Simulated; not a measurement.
# Bi3Te2S: competing structures

Theory: DFT PBE, scalar-relativistic, plane waves, PAW. Settings: cutoff 420 eV, Γ-centred meshes spaced at most about 0.3 Å⁻¹, and about 0.25 Å⁻¹ or finer for metals (2π included), Gaussian smearing. No spin polarisation.

Formation energies are uncorrected and refer to the elements' standard structures at the same level.

All energies are static (0 K, no zero-point motion). The comparison covers the computed candidates alone. No dispersion correction is applied, so the spacing and binding between layers, chains or molecules are poorly described (P-3m1, P3m1), and this can change margins and order among such cells. These runs have no spin–orbit coupling, which can matter for Bi and Te. Kohn–Sham gaps at this level usually fall short of measured ones. The missing spin–orbit coupling can work the other way here. In P-62m, P3m1, P4mm an odd number of electrons in the primitive cell allows no gap without spin; a larger cell or a magnetic state could open one. The reference forms of S and Te are held partly by dispersion forces, which this level lacks.

Invented guesses and database cells were relaxed alike, and ends that match in structure were merged. ΔE counts from the first row. Coordination counts S or Te atoms around Bi (for each partner element, those within 1.25 times its shortest distance or 1.15 times the sum of covalent radii, where it is the nearest in units of that sum or under 1.3; the shortest distance is added where it is long for a bond; a slash parts the counts of unlike sites). The ends were matched against large subsets of the Crystallography Open Database and the Materials Project, so a missing match doesn't prove that a structure is unreported.

| # | reached from | type and space group | atoms | Å³/atom | coordination | ΔE (meV/atom) | gap on mesh (eV) | in databases |
| --- | --- | --- | --- | --- | --- | --- | --- | --- |
| 1 | a Materials Project cell | P-3m1 (No. 164) | 12 | 34.7 | Bi 3 from 3.8 Å/6 | 0 | 0.10 | Materials Project |
| 2 | random cell | P-62m (No. 189) | 6 | 30.3 | Bi 6 | 168 | 0.00 | no match |
| 3 | random cell | P3m1 (No. 156) | 6 | 41.2 | Bi 3/4/4 from 3.0 Å | 277 | 0.00 | no match |
| 4 | random cell | P4mm (No. 99) | 6 | 43.7 | Bi 4/4 from 3.8 Å | 394 | 0.00 | no match |

The lowest: Space group P-3m1 (No. 164), trigonal, a = 4.362 Å, c = 25.243 Å. Bi on its first site is surrounded by 3 S at 2.80 Å and 3 Te at 3.29 Å; Bi on its second site is surrounded by 6 Te at 3.09–3.26 Å; Bi on its third site is surrounded by 3 Bi at 3.05 Å; Te on its first site has 6 Bi at 3.26–3.29 Å; S has 3 Bi at 2.80 Å; 1 more site not described. Its energy over the elements is −0.198 eV/atom. A negative formation energy is needed for stability but isn't enough: competing phases decide. Materials Project cells can be hypothetical, and an observed structure of this formula, if there is one, may be missing.

Space group P-3m1 (No. 164). a = 4.362 Å, b = 4.362 Å, c = 25.243 Å, α = 90.00°, β = 90.00°, γ = 120.00°
| atom | site | symmetry | x | y | z |
| --- | --- | --- | --- | --- | --- |
| Bi | 2c | 3m. | 0.0000 | 0.0000 | 0.8819 |
| Bi | 2d | 3m. | 0.6667 | 0.3333 | 0.7159 |
| Bi | 2d | 3m. | 0.3333 | 0.6667 | 0.5342 |
| Te | 2d | 3m. | 0.3333 | 0.6667 | 0.7981 |
| Te | 2c | 3m. | 0.0000 | 0.0000 | 0.6451 |
| S | 2d | 3m. | 0.6667 | 0.3333 | 0.9303 |

The second: Space group P-62m (No. 189), hexagonal, a = 6.964 Å, c = 4.335 Å. Bi has 2 S at 2.97 Å, 4 Te at 3.29 Å and 2 Bi at 3.53 Å; around Te lie 6 Bi at 3.29 Å; S is surrounded by 6 Bi at 2.97 Å. Counting S or Te atoms around Bi, the first has Bi 3 from 3.8 Å/6 and the second has Bi 6. Cells relaxed within their symmetry can be saddle points. Some structure types and database cells were kept out of the candidates from the start, so a known form may be missing.
